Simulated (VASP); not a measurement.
Here is a VASP 6.6.1 calculation.

The input run.py:

```python
from ase.calculators.vasp import Vasp
from ase.dft.dos import DOS
from ase.spacegroup import crystal

atoms = crystal(
    ['Dy', 'S'],
    basis=[[0.0, 0.0, 0.0], [0.5, 0.0, 0.0]],
    spacegroup=225,
    setting=1,
    cellpar=[5.50332326, 5.50332326, 5.50332326, 90.0, 90.0, 90.0],
    primitive_cell=True,
)
calc = Vasp(
    directory='calc',
    xc='r2scan',
    pp='PBE',
    setups={'base': 'minimal', 'Dy': '_3'},
    prec='Accurate',
    encut=800,
    ediff=1e-07,
    ismear=0,
    sigma=0.05,
    lreal=False,
    lasph=True,
    nelm=100,
    algo='Normal',
    isif=2,
    lwave=False,
    lcharg=False,
    lorbit=11,
    lsorbit=True,
    gga_compat=False,
    lmaxmix=6,
    lmixtau=True,
    amix=0.2,
    bmix=0.0001,
    amix_mag=0.8,
    bmix_mag=0.0001,
    kpts=[6, 6, 6],
    gamma=True,
    nbands=27,
)
atoms.calc = calc

print('energy (eV):', atoms.get_potential_energy())
print('free energy (eV):', atoms.get_potential_energy(force_consistent=True))
print('forces (eV/A):')
print(atoms.get_forces())
print('stress (eV/A^3, Voigt):', atoms.get_stress())
print('Fermi level (eV):', calc.get_fermi_level())
dos = DOS(calc, width=0.1, window=(-10, 10), npts=201)
print('E - E_F (eV), DOS (1/eV)')
for e, g in zip(dos.get_energies(), dos.get_dos()):
    print(f'{e:8.3f} {g:10.4f}')
```

Potentials or basis: VASP PAW PBE potentials, release 64 (Dy_3, S), 4f in core.

Command:

```sh
$ python run.py
```

(1) What does it give for the pressure?

(2) What does it give for the net moment?

Answers

(1) -0.1 GPa.

(2) 0.00 μB per cell.

Caveat: the magnetic or orbital state may not be the lowest; the PAW data sets were made with another functional, which shifts forces and pressure a little.

Timing: the VASP run behind this (2 atoms in its input) took 14 min of wall time on one MPI rank of Intel Xeon Platinum 8488C (Sapphire Rapids). The host was shared with other jobs.
